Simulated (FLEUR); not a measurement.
# DyAs (Fm-3m) in FLEUR: single point with PBE

Aim: the single point of DyAs with PBE.

All numbers are computed with FLEUR MaX-R8.1 (later development tree); they aren't measurements. Logs are shortened: lines on timing, memory, paths and dates and some standing lists are left out, and cuts for length are marked.

## (1) The crystal as given

The structure is cubic, space group Fm-3m (No. 225). Conventional cell: a = 5.780 Å, b = 5.780 Å, c = 5.780 Å, α = 90.00°, β = 90.00°, γ = 90.00°. Dy (site symmetry m-3m) has 6 As at 2.89 Å as nearest neighbours. Around As (site symmetry m-3m) lie 6 Dy at 2.89 Å.

## (2) Single point, PBE, collinear spin, ferromagnetic start

The input, inp.xml:

```xml
<?xml version="1.0" encoding="UTF-8" standalone="no"?>
<fleurInput fleurInputVersion="0.39">
   <comment>
      DyAs                                                                                                
   </comment>
   <calculationSetup>
      <cutoffs Kmax="4.36" Gmax="13.5" GmaxXC="13.5" numbands="0"/>
      <scfLoop itmax="60" minDistance="0.00001" maxIterBroyd="15" imix="Anderson" alpha="0.05" precondParam="0.0" spinf="2.0" sdNocoIR="T"/>
      <coreElectrons ctail="T" frcor="F" kcrel="0" coretail_lmax="0"/>
      <xcFunctional name="pbe" relativisticCorrections="F"/>
      <magnetism jspins="2"/>
      <soc l_soc="F" theta="0.0" phi="0.0" spav="F"/>
      <expertModes spex="0" secvar="F"/>
      <geometryOptimization l_f="T" forcealpha="1.0" forcemix="BFGS" epsdisp="0.0005" epsforce="0.0002"/>
      <ldaU l_linMix="F" mixParam="0.05" spinf="1.0"/>
   </calculationSetup>
   <cell>
      <bzIntegration valenceElectrons="41.0" mode="hist" fermiSmearingEnergy="0.00183747">
         <kPointListSelection listName="default-1"/>
         <!-- k-points included here -->
         <xi:include xmlns:xi="http://www.w3.org/2001/XInclude" href="kpts.xml"> </xi:include>
      </bzIntegration>
      <!-- symmetry operations included here -->
      <xi:include xmlns:xi="http://www.w3.org/2001/XInclude" href="sym.xml"> </xi:include>
      <bulkLattice scale="1.0">
         <bravaisMatrix>
            <row-1>    0.0000000000000000     5.4613085000939998     5.4613085000939998</row-1>
            <row-2>    5.4613085000939998     0.0000000000000000     5.4613085000939998</row-2>
            <row-3>    5.4613085000939998     5.4613085000939998     0.0000000000000000</row-3>
         </bravaisMatrix>
      </bulkLattice>
   </cell>
   <atomSpecies>
      <species name="Dysprosium6.501" element="Dy" atomicNumber="66">
         <mtSphere radius="2.65" gridPoints="879" logIncrement="0.015"/>
         <atomicCutoffs lmax="11" lnonsphr="8"/>
         <electronConfig flipSpins="F">
            <coreConfig>(1s1/2) (2s1/2) (2p1/2) (2p3/2) (3s1/2) (3p1/2) (3p3/2) (4s1/2) (3d3/2) (3d5/2) (4p1/2) (4p3/2) (4d3/2) (4d5/2)</coreConfig>
            <valenceConfig>(5s1/2) (5p1/2) (5p3/2) (6s1/2) (4f5/2) (4f7/2)</valenceConfig>
            <stateOccupation state="(4f5/2)" spinUp="3.0" spinDown="1.2857142857143"/>
            <stateOccupation state="(4f7/2)" spinUp="4.0" spinDown="1.7142857142857"/>
         </electronConfig>
         <energyParameters s="6" p="5" d="5" f="4"/>
         <lo type="SCLO" l="0" n="5" eDeriv="0"/>
         <lo type="HELO" l="1" n="6" eDeriv="0"/>
         <lo type="HELO" l="1" n="6" eDeriv="1"/>
         <lo type="SCLO" l="2" n="5" eDeriv="2"/>
         <lo type="SCLO" l="3" n="4" eDeriv="2"/>
      </species>
      <species name="Arsenic (As)" element="As" atomicNumber="33">
         <mtSphere radius="2.25" gridPoints="767" logIncrement="0.016"/>
         <atomicCutoffs lmax="9" lnonsphr="7"/>
         <electronConfig flipSpins="F">
            <coreConfig>(1s1/2) (2s1/2) (2p1/2) (2p3/2) (3s1/2)</coreConfig>
            <valenceConfig>(3p1/2) (3p3/2) (4s1/2) (3d3/2) (3d5/2) (4p1/2) (4p3/2)</valenceConfig>
            <stateOccupation state="(4p1/2)" spinUp="0.500000" spinDown="0.500000"/>
            <stateOccupation state="(4p3/2)" spinUp="1.000000" spinDown="1.000000"/>
         </electronConfig>
         <energyParameters s="4" p="4" d="3" f="4"/>
         <lo type="SCLO" l="1" n="3" eDeriv="0"/>
         <lo type="SCLO" l="1" n="3" eDeriv="1"/>
         <lo type="HELO" l="2" n="4" eDeriv="0"/>
         <lo type="HELO" l="2" n="4" eDeriv="1"/>
         <lo type="SCLO" l="0" n="4" eDeriv="2"/>
         <lo type="SCLO" l="3" n="4" eDeriv="2"/>
      </species>
   </atomSpecies>
   <atomGroups>
      <atomGroup species="Dysprosium6.501">
         <relPos label="                   1">.0000000000 .0000000000 .0000000000</relPos>
         <force calculate="T" relaxXYZ="TTT"/>
      </atomGroup>
      <atomGroup species="Arsenic (As)">
         <relPos label="                   2">1.000/2.000 1.000/2.000 1.000/2.000</relPos>
         <force calculate="T" relaxXYZ="TTT"/>
      </atomGroup>
   </atomGroups>
   <output dos="F" band="F" slice="F">
      <checks vchk="F" cdinf="F"/>
      <bandDOS minEnergy="-.5*Htr" maxEnergy="0.5*Htr" sigma="0.015" storeEVData="T"/>
      <vacuumDOS vacdos="F" integ="F" star="F" nstars="0" locx1="0.0" locy1="0.0" locx2="0.0" locy2="0.0" nstm="0" tworkf="0.0"/>
      <unfoldingBand unfoldBand="F" supercellX="1" supercellY="1" supercellZ="1"/>
      <plotting iplot="0" polar="F">
         <plot TwoD="T" vec1="  1.0  0.0  0.0" vec2="  0.0  1.0  0.0" vec3="  0.0  0.0  1.0" zero="  0.0  0.0  0.0" file="plot"/>
      </plotting>
      <chargeDensitySlicing numkpt="0" minEigenval="0.0" maxEigenval="0.0" nnne="0" pallst="F"/>
      <specialOutput eonly="F"/>
      <moessbauerParams electricFieldGradient="T" isomerShift="T" coreHyperfine="T" valenceHyperfine="T"/>
      <magneticCircularDichroism mcd="F" energyLo="-10.0" energyUp="0.0"/>
   </output>
  <!-- We include the file relax.xml here to enable relaxations (see documentation) -->
  <xi:include xmlns:xi="http://www.w3.org/2001/XInclude" href="relax.xml"> <xi:fallback/> </xi:include>
</fleurInput>
```

The input, crystal.txt:

```
DyAs
&input cartesian=F /
0.0000000000  2.8900000000  2.8900000000
2.8900000000  0.0000000000  2.8900000000
2.8900000000  2.8900000000  0.0000000000
1.8897261246
1.0 1.0 1.0

2
66 0.0000000000  0.0000000000  0.0000000000 : 6.501
33 0.5000000000  0.5000000000  0.5000000000

&kpt div1=8 div2=8 div3=8 gamma=T /
```

Potentials or basis: all-electron, FLAPW.

Command:

```sh
$ inpgen -f crystal.txt -profile fastHighL
$ # inp.xml edited to the form shown
$ fleur_MPI
```

The log of the run:

```text
Welcome to FLEUR        (www.flapw.de)
      MaX-Release 8.1          (www.max-centre.eu)

 ========== k-point set info ==========
 Selected k-point list: default-1
 k-point list type: mesh
 8 x 8 x 8
 Number of k points: 29

 ------------Calculation Setup---------------------------
 Number of MPI-tasks      :            1
 Number of PE/node        :            1
 Number of OMP-threads    :            1
 Most efficient MPI parallelization for:
           1          29
 Additional eigenvalue parallelization possible
 Number of basis functions:          553
 Approximate size of matrices (H+S) per k-point:         0.005 GB
 --------------------------------------------------------
 Iteration:     1   Distance:      72.92027573 me/bohr^3
 Iteration:     2   Distance:      41.64261569 me/bohr^3
 Iteration:     3   Distance:      17.23911098 me/bohr^3
 Iteration:     4   Distance:      11.99494172 me/bohr^3
 Iteration:     5   Distance:       3.51728454 me/bohr^3
 Iteration:     6   Distance:       2.96541666 me/bohr^3
 Iteration:     7   Distance:       4.38497049 me/bohr^3
 Iteration:     8   Distance:       7.30071031 me/bohr^3
 Iteration:     9   Distance:       2.54780985 me/bohr^3
 Iteration:    10   Distance:       2.52571901 me/bohr^3
[... 18 lines left out ...]
 Iteration:    29   Distance:       0.00101118 me/bohr^3
 Iteration:    30   Distance:       0.00102083 me/bohr^3
 Iteration:    31   Distance:       0.00102901 me/bohr^3
 Iteration:    32   Distance:       0.00092507 me/bohr^3
 Iteration:    33   Distance:       0.00029514 me/bohr^3
 Iteration:    34   Distance:       0.00009808 me/bohr^3
 Iteration:    35   Distance:       0.00003577 me/bohr^3
 Iteration:    36   Distance:       0.00003001 me/bohr^3
 Iteration:    37   Distance:       0.00001137 me/bohr^3
 Iteration:    38   Distance:       0.00000312 me/bohr^3

 ********************************************************************
 Run finished successfully
 Stop message:
   Structural relaxation: Done
 ********************************************************************
```

It took 6.1 min on 1 thread of Arm Neoverse V2, shared host; peak memory 0.09 GiB.

Results:

- Free energy: -392648.7446 eV
- Band gap on the k mesh: none (metal or under the smearing width)
- Net moment: 4.92 μB per cell
- Site moments: Dy +4.83; As +0.02 μB
- Valence electrons inside the program's atomic spheres: Dy 17.86; As 19.20 (radii Dy 2.65, As 2.25 bohr)

Levels at points of the mesh, in eV from the Fermi level:
Spin up:
```csv
k point,band 20,band 21,band 22,band 23,band 24,band 25,band 26,band 27
"(0.00, 0.00, 0.00)",-3.53,0.92,0.92,0.92,1.75,1.75,1.75,2.60
"(0.00, 0.00, 0.50)",-3.60,-3.49,-1.86,-1.86,4.23,4.38,4.38,4.62
"(0.00, 0.50, 0.50)",-3.48,-2.47,-0.31,-0.31,-0.22,3.76,4.24,5.29
```
Spin down:
```tsv
k point	band 14	band 15	band 16	band 17	band 18	band 19	band 20	band 21
(0.00, 0.00, 0.00)	-0.57	-0.57	-0.57	-0.06	0.09	0.09	0.09	1.56
(0.00, 0.00, 0.50)	-4.13	-1.69	-1.69	-0.04	-0.01	-0.01	0.07	0.07
(0.00, 0.50, 0.50)	-2.26	-0.84	-0.84	0.01	0.04	0.04	0.05	0.05
```

Core levels (eV from the Fermi level):
```csv
atom,levels
1 Dy,"1s1/2 -53602.0, 2s1/2 -8920.7, 2p1/2 -8483.2, 2p3/2 -7682.9, 3s1/2 -1986.7, 3p1/2 -1796.0, 3p3/2 -1629.9, 4s1/2 -394.6, 3d3/2 -1302.3, 3d5/2 -1266.0, 4p1/2 -319.4, 4p3/2 -282.1, 4d3/2 -158.3, 4d5/2 -151.5"
2 As,"1s1/2 -11709.8, 2s1/2 -1479.9, 2p1/2 -1321.5, 2p3/2 -1284.9, 3s1/2 -183.9"
```

Caveat: the magnetic or orbital state may not be the lowest; spin-orbit coupling is left out, which moves the levels of the heavy elements; without U or exact exchange the f levels are misplaced, which can close gaps and shift moments and volumes.
